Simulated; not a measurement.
EuFe2P2:

```xyz
5
Lattice="-1.8880 1.8880 5.4011 1.8880 -1.8880 5.4011 1.8880 1.8880 -5.4011" Properties=species:S:1:pos:R:3 pbc="T T T"
Eu    0.0000    0.0000    0.0000
Fe    1.8880    0.0000    2.7006
Fe    0.0000    1.8880    2.7006
P     0.0000    0.0000    3.7733
P     0.0000    0.0000    7.0290
```

The cell is a database's computed one.

```yaml
Program: an electronic-structure code
Task: single point
Functional: PBE
Potentials_or_basis: built-in PAW
Cutoff: "420 eV (not typed: the program's choice for these potentials)"
k_mesh: 10 × 10 × 10
Occupations: fermi-dirac, width 0.05 eV
Spin: collinear spin, ferromagnetic start
Starting_moments: "[7.0, 3.0, 3.0, 0.0, 0.0] μB"
```

On this cell: pressure 2.2 GPa; largest force 0.590 eV/Å; net moment 6.78 μB per cell; site moments Eu +6.68; Fe -0.05; P -0.02 μB; band gap on the k mesh none (metal or under the smearing width).

The same run follows on a disturbed copy (atoms moved at random, drawn with an rms of 0.05 Å):

```
CELL_PARAMETERS angstrom
-1.88799 1.88799 5.40115
1.88799 -1.88799 5.40115
1.88799 1.88799 -5.40115
ATOMIC_POSITIONS crystal
Eu 0.00508 0.99654 0.00206
Fe 0.24293 0.75316 0.50594
Fe 0.74921 0.25395 0.49330
P 0.35885 0.34983 0.01217
P 0.64713 0.65710 0.99997
```

Q: What does the disturbed cell give?

A: The energy (extrapolated to zero smearing) moves by +19.3 meV/atom; pressure 3.3 GPa; largest force 1.345 eV/Å; net moment 6.77 μB per cell; site moments Eu +6.67; Fe -0.05; P -0.02 μB; band gap on the k mesh none (metal or under the smearing width).

Forces in eV/Å, atoms in the order of the input:
```
Eu   0.085 -0.062  0.011
Fe  -0.505 -0.166  0.671
Fe   0.447  0.959 -0.712
P    0.218 -0.976  0.900
P   -0.246  0.245 -0.871
```

Stress tensor (GPa, compression positive):
```
 1.44  0.03  0.97
 0.03  6.26 -2.11
 0.97 -2.11  2.13
```

Caveats: spin-orbit coupling is left out, which moves the levels of the heavy elements; without U or exact exchange the f levels are misplaced, which can close gaps and shift moments and volumes; only a ferromagnetic start was run, and an antiferromagnetic order may lie lower in energy.

Of two timed runs behind this (PBE single point; inputs of 5 atoms), the shorter needed 11 s of wall time and the longer 92 s, on 2 threads of AMD EPYC 9B45 (Zen 5). Launch command: `dft run input.yaml --threads 2 --pin off --max-ram 5120MiB --backend cpu --events-out ev --progress --plain --runs-dir out`. The hosts were shared, and the program was a development build.
